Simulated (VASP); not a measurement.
# FeN (F-43m) in VASP: equation of state

How stiff is FeN in PBE, and what volume does it want? The cell is scaled to several volumes.

Program: VASP 6.6.1. These are calculated values, not measurements. Logs are shortened: lines on timing, memory, paths and dates and some standing lists are left out, and cuts for length are marked.

## 1. The structure

It takes space group F-43m (No. 216, cubic). Conventional cell: a = 4.307 Å, b = 4.307 Å, c = 4.307 Å, α = 90.00°, β = 90.00°, γ = 90.00°. Around Fe (site symmetry -43m) lie 4 N at 1.86 Å. Around N (site symmetry -43m) lie 4 Fe at 1.86 Å.

## 2. Equation of state, PBE, collinear spin, ferromagnetic start, 9.39 Å³/atom (volume scaled by 0.94)

Input file INCAR:

```
ALGO = Normal ; EDIFF = 1E-7
ENCUT = 520 ; GGA = PE
ISIF = 2 ; ISMEAR = -1
ISPIN = 2 ; LASPH = T
LCHARG = F ; LMAXMIX = 4
LORBIT = 11 ; LREAL = F
LWAVE = F ; MAGMOM = 3 0
NBANDS = 18 ; NELM = 100
PREC = Accurate ; SIGMA = 0.05
```

Input file KPOINTS:

```
k-points
0
Gamma
  11 11 11
```

Input file POSCAR:

```
FeN
1.0
    0.0000000000      2.1095386851      2.1095386851
    2.1095386851      0.0000000000      2.1095386851
    2.1095386851      2.1095386851      0.0000000000
Fe N
1 1
Direct
    0.0000000000      0.0000000000      0.0000000000
    0.7500000000      0.7500000000      0.7500000000
```

Potentials or basis: VASP PAW PBE potentials, release 64 (Fe, N).

On the command line:

```console
> cat potpaw_PBE.64/Fe/POTCAR potpaw_PBE.64/N/POTCAR > POTCAR
> mpirun -np 1 vasp_std > vasp.out
```

OUTCAR:

```text
EDIFF = 1E-7
   ENCUT = 520
   GGA = PE
   ISIF = 2
   ISMEAR = -1
   ISPIN = 2
   LASPH = T
   LORBIT = 11
   LREAL = F
   NELM = 100
   PREC = Accurate

 ion  position               nearest neighbor table
   1  0.000  0.000  0.000-   2 1.83   2 1.83   2 1.83   2 1.83
   2  0.750  0.750  0.750-   1 1.83   1 1.83   1 1.83   1 1.83

  LATTYP: Found a face centered cubic cell.
 ALAT       =     4.2190773702

  Lattice vectors:

 A1 = (   0.0000000000,   2.1095386851,   2.1095386851)
 A2 = (   2.1095386851,   0.0000000000,   2.1095386851)
 A3 = (   2.1095386851,   2.1095386851,   0.0000000000)

Analysis of symmetry for initial positions (statically):
=====================================================================
 Subroutine PRICEL returns:
 Original cell was already a primitive cell.

 Routine SETGRP: Setting up the symmetry group for a
 face centered cubic supercell.

 Subroutine GETGRP returns: Found 24 space group operations
 (whereof 24 operations were pure point group operations)
 out of a pool of 48 trial point group operations.

The static configuration has the point symmetry T_d .

Analysis of symmetry for dynamics (positions and initial velocities):
=====================================================================
 Subroutine PRICEL returns:
 Original cell was already a primitive cell.

 Routine SETGRP: Setting up the symmetry group for a
 face centered cubic supercell.

 Subroutine GETGRP returns: Found 24 space group operations
 (whereof 24 operations were pure point group operations)
 out of a pool of 48 trial point group operations.

The dynamic configuration has the point symmetry T_d .

Analysis of structural, dynamic, and magnetic symmetry:
=====================================================================
 Subroutine PRICEL returns:
 Original cell was already a primitive cell.

 Routine SETGRP: Setting up the symmetry group for a
 face centered cubic supercell.

 Subroutine GETGRP returns: Found 24 space group operations
 (whereof 24 operations were pure point group operations)
 out of a pool of 48 trial point group operations.

The overall configuration has the point symmetry T_d .

 Subroutine INISYM returns: Found 24 space group operations
 (whereof 24 operations are pure point group operations),
 and found     1 'primitive' translations

----------------------------------------------------------------------------------------

                                     Primitive cell

  volume of cell :      18.7755

  direct lattice vectors                    reciprocal lattice vectors
     0.000000000  2.109538685  2.109538685    -0.237018645  0.237018645  0.237018645
     2.109538685  0.000000000  2.109538685     0.237018645 -0.237018645  0.237018645
     2.109538685  2.109538685  0.000000000     0.237018645  0.237018645 -0.237018645

  length of vectors
     2.983338219  2.983338219  2.983338219     0.410528335  0.410528335  0.410528335

  position of ions in fractional coordinates (direct lattice)
     0.000000000  0.000000000  0.000000000
     0.750000000  0.750000000  0.750000000

  ion indices of the primitive-cell ions
   primitive index   ion index
                 1           1
                 2           2

----------------------------------------------------------------------------------------

 KPOINTS: k-points

Automatic generation of k-mesh.
 Grid dimensions read from file:
 generate k-points for:   11   11   11

 Generating k-lattice:

  Cartesian coordinates                     Fractional coordinates (reciprocal lattice)
    -0.021547150  0.021547150  0.021547150     0.090909091  0.000000000  0.000000000
     0.021547150 -0.021547150  0.021547150     0.000000000  0.090909091  0.000000000
     0.021547150  0.021547150 -0.021547150     0.000000000  0.000000000  0.090909091

  Length of vectors
     0.037320758  0.037320758  0.037320758

  Shift w.r.t. Gamma in fractional coordinates (k-lattice)
     0.000000000  0.000000000  0.000000000

 Subroutine IBZKPT returns following result:
 ===========================================

 Found     56 irreducible k-points:

 Following reciprocal coordinates:
            Coordinates               Weight
  0.000000  0.000000  0.000000      1.000000
  0.090909  0.000000  0.000000      8.000000
  0.181818  0.000000  0.000000      8.000000
  0.272727  0.000000  0.000000      8.000000
  0.363636  0.000000  0.000000      8.000000
  0.454545  0.000000  0.000000      8.000000
[... 42 lines left out ...]
 -0.363636  0.363636  0.090909     48.000000
 -0.272727  0.363636  0.090909     24.000000
 [... further k-points ...]
   k-points           NKPTS =     56   k-points in BZ     NKDIM =     56   number of bands    NBANDS=     18
   number of dos      NEDOS =    301   number of ions     NIONS =      2
   total plane-waves  NPLWV =  13824
   dimension x,y,z NGX =    24 NGY =   24 NGZ =   24
   dimension x,y,z NGXF=    48 NGYF=   48 NGZF=   48
   ions per type =               1   1
   NGX,Y,Z   is equivalent  to a cutoff of  13.37, 13.37, 13.37 a.u.
   NGXF,Y,Z  is equivalent  to a cutoff of  26.75, 26.75, 26.75 a.u.
 SYSTEM =  unknown system
   PREC   = accura    normal or accurate (medium, high low for compatibility)
   ISTART =      0    job   : 0-new  1-cont  2-samecut
   ICHARG =      2    charge: 1-file 2-atom 10-const
   ISPIN  =      2    spin polarized calculation?
   LNONCOLLINEAR =      F non collinear calculations
   LSORBIT =      F    spin-orbit coupling
   LASPH  =      T    aspherical Exc in radial PAW
   ENCUT  =  520.0 eV  38.22 Ry    6.18 a.u.   5.55  5.55  5.55*2*pi/ulx,y,z
   NELM   =    100;   NELMIN=  2; NELMDL= -5     # of ELM steps
   EDIFF  = 0.1E-06   stopping-criterion for ELM
   LREAL  =      F    real-space projection
   EDIFFG = 0.1E-05   stopping-criterion for IOM
   NSW    =      0    number of steps for IOM
   IBRION =     -1    ionic relax: 0-MD 1-quasi-New 2-CG
   NFREE  =      0    steps in history (QN), initial steepest desc. (CG)
   ISIF   =      2    stress and relaxation
   ISYM   =      2    0-nonsym 1-usesym 2-fastsym
   POTIM  = 0.5000    time-step for ionic-motion
   TEBEG  =    0.0;   TEEND  =   0.0 temperature during run
   PSTRESS=    0.0 pullay stress
   NELECT =      13.0000    total number of electrons
   NUPDOWN=      -1.0000    fix difference up-down
   EMIN   =  10.00;   EMAX   =-10.00  energy-range for DOS
   EFERMI =   0.00;   METHOD = LEGACY
   ISMEAR =    -1;   SIGMA  =   0.05  broadening in eV -4-tet -1-fermi 0-gaus
   EFERMI_NEDOS =   21; number of points for ismear=-14 and -15
   IALGO  =     38    algorithm
   IMIX   =      4    mixing-type and parameters
     AMIX     =   0.40;   BMIX     =  1.00
     AMIX_MAG =   1.60;   BMIX_MAG =  1.00
  volume/ion in A,a.u.               =       9.39        63.35
  Fermi-wavevector in a.u.,A,eV,Ry     =   1.448300  2.736890 28.539202  2.097572
  Thomas-Fermi vector in A             =   2.566156
   LORBIT       =     11    0 simple, 1 ext, 2 COOP (PROOUT), +10 PAW based schemes
   GGA     = PE    functional components
   LHFCALC =     F    Hartree Fock is set to
   AEXX    =    0.0000 exact exchange contribution
   IVDW    =     0    specifies the selected vdW correction
   LEPSILON=     F    determine dielectric tensor
   LRPA    =     F    only Hartree local field effects (RPA)
 spin polarized calculation
  energy-cutoff  :      520.00
  volume of cell :       18.78
 maximum number of plane-waves:       531
 NGX is ok and might be reduce to    24
   NGX = 11   NGY = 11   NGZ = 11

 number of electron      12.9999999 magnetization       0.0002026

 number of electron      12.9999999 magnetization      -0.0001603

 Free energy of the ion-electron system (eV)
  ---------------------------------------------------
  ext. energy  EPLUGINS =         0.00000000
  ---------------------------------------------------
  free energy    TOTEN  =       -16.83984052 eV

  energy without entropy =      -16.82929556  energy(sigma->0) =      -16.83456804

 E-fermi :   6.1549     XC(G=0): -12.4755

 val. band max:        6.1424905512   @ k =  -0.4545   0.3636   0.1818
 cond. band min:       6.1588799870   @ k =  -0.3636   0.2727   0.0000
 fundamental gap:      0.0163894358
 Fermi energy:         6.1548608085

 spin component 1

 k-point     1 :       0.0000    0.0000    0.0000
  band No.  band energies     occupation
      1     -11.0681      1.00000
      2       0.3316      1.00000
      3       0.3316      1.00000
      4       0.3316      1.00000
      5       4.9366      1.00000
      6       4.9366      1.00000
[... 10 lines left out ...]
     17      29.1536      0.00000
     18      31.3670      0.00000
[... 799 lines left out ...]
 k-point    40 :      -0.4545    0.1818    0.0909
  band No.  band energies     occupation
      1      -9.3659      1.00000
      2      -0.6060      1.00000
      3       0.6420      1.00000
      4       1.0435      1.00000
      5       4.9078      1.00000
      6       5.1819      1.00000
[... 10 lines left out ...]
     17      35.0226      0.00000
     18      36.3555      0.00000

 [... further k-points ...]

 spin component 2

 k-point     1 :       0.0000    0.0000    0.0000
  band No.  band energies     occupation
      1     -11.0680      1.00000
      2       0.3316      1.00000
      3       0.3316      1.00000
      4       0.3316      1.00000
      5       4.9365      1.00000
      6       4.9365      1.00000
[... 10 lines left out ...]
     17      29.1535      0.00000
     18      31.3670      0.00000
[... 799 lines left out ...]
 k-point    40 :      -0.4545    0.1818    0.0909
  band No.  band energies     occupation
      1      -9.3659      1.00000
      2      -0.6060      1.00000
      3       0.6419      1.00000
      4       1.0434      1.00000
      5       4.9077      1.00000
      6       5.1818      1.00000
[... 10 lines left out ...]
     17      35.0226      0.00000
     18      36.3555      0.00000

 [... further k-points ...]

------------------------ aborting loop because EDIFF is reached ----------------------------------------

  FORCE on cell =-STRESS in cart. coord.  units (eV):
  Direction    XX          YY          ZZ          XY          YZ          ZX
  --------------------------------------------------------------------------------------
  -------------------------------------------------------------------------------------
  Total        0.3387513      0.3387513      0.3387513     -0.0000000     -0.0000000     -0.0000000
  in kB       28.9067353     28.9067353     28.9067353     -0.0000000     -0.0000000     -0.0000000
  external PRESSURE =      28.9067353 kB  Pullay stress =       0.0000000 kB

 VOLUME and BASIS-vectors are now :
 -----------------------------------------------------------------------------
  energy-cutoff  :      520.00
  volume of cell :       18.78
      direct lattice vectors                 reciprocal lattice vectors
     0.000000000  2.109538685  2.109538685    -0.237018645  0.237018645  0.237018645
     2.109538685  0.000000000  2.109538685     0.237018645 -0.237018645  0.237018645
     2.109538685  2.109538685  0.000000000     0.237018645  0.237018645 -0.237018645

 POSITION                                       TOTAL-FORCE (eV/Angst)
 -----------------------------------------------------------------------------------
      0.00000      0.00000      0.00000        -0.000000     -0.000000     -0.000000
      3.16431      3.16431      3.16431         0.000000      0.000000      0.000000
 -----------------------------------------------------------------------------------
    total drift:                               -0.000001     -0.000001     -0.000001

  FREE ENERGIE OF THE ION-ELECTRON SYSTEM (eV)
  ---------------------------------------------------
  free  energy   TOTEN  =       -16.8398405172 eV

  energy  without entropy=      -16.8292955607  energy(sigma->0) =      -16.83456804

 total charge

# of ion       s       p       d       tot
------------------------------------------
    1        0.514   0.697   6.543   7.754
    2        1.269   2.455   0.000   3.724
--------------------------------------------------
tot          1.783   3.152   6.543  11.478

 magnetization (x)

# of ion       s       p       d       tot
------------------------------------------
    1       -0.000  -0.000  -0.000  -0.000
    2        0.000   0.000   0.000   0.000
--------------------------------------------------
tot         -0.000   0.000  -0.000  -0.000
```

Wall time 29 s (1 thread of Intel Xeon Platinum 8488C (Sapphire Rapids), shared host); peak memory 0.17 GiB.

Results:

* Free energy: -16.8398 eV
* Pressure: 2.9 GPa
* Band gap on the k mesh: none (metal or under the smearing width)
* Net moment: 0.00 μB per cell
* Valence electrons inside the program's atomic spheres: Fe 7.75; N 3.72

Caveat: the starting moments collapsed, and a magnetic state may lie lower.

## 3. Equation of state, PBE, collinear spin, ferromagnetic start, 9.59 Å³/atom (volume scaled by 0.96)

Input file INCAR:

```
SYSTEM = FeN
PREC     = Accurate       ! precision mode
ENCUT    = 520            ! plane-wave cutoff, eV
EDIFF    = 1E-7           ! SCF threshold, eV
ISMEAR   = -1             ! smearing method
SIGMA    = 0.05           ! smearing width, eV
LREAL    = .False.        ! projectors in reciprocal space
LASPH    = .True.         ! aspherical terms in the spheres
NELM     = 120            ! most SCF steps
ALGO     = Normal         ! electronic algorithm
ISIF     = 2              ! what is computed and relaxed
LWAVE    = .False.        ! write WAVECAR
LCHARG   = .False.        ! write CHGCAR
ISPIN    = 2              ! spin polarisation
MAGMOM   = 3 0            ! initial moments
LORBIT   = 11             ! projections on sites
LMAXMIX  = 4              ! l up to which the mixer works
GGA      = PE             ! functional
NBANDS   = 18             ! bands
```

Input file KPOINTS:

```
Automatic mesh
0
Gamma
  11 11 11
  0 0 0
```

Input file POSCAR:

```
FeN
1.0
    0.0000000000      2.1243950808      2.1243950808
    2.1243950808      0.0000000000      2.1243950808
    2.1243950808      2.1243950808      0.0000000000
Fe N
1 1
Direct
    0.0000000000      0.0000000000      0.0000000000
    0.7500000000      0.7500000000      0.7500000000
```

Potentials or basis: VASP PAW PBE potentials, release 64 (Fe, N).

On the command line:

```console
> cat potpaw_PBE.64/Fe/POTCAR potpaw_PBE.64/N/POTCAR > POTCAR
> mpirun -np 1 vasp_std > vasp.out
```

It took 26 s on 1 thread of Intel Xeon Platinum 8488C (Sapphire Rapids), shared host; peak memory 0.17 GiB.

It converged, with:

- Free energy: -16.8400 eV
- Pressure: -2.8 GPa
- Band gap on the k mesh: none (metal or under the smearing width)
- Net moment: 0.00 μB per cell
- Valence electrons inside the program's atomic spheres: Fe 7.69; N 3.71

Caveat: the starting moments collapsed, and a magnetic state may lie lower.

(Continued in part 2 of 2.)
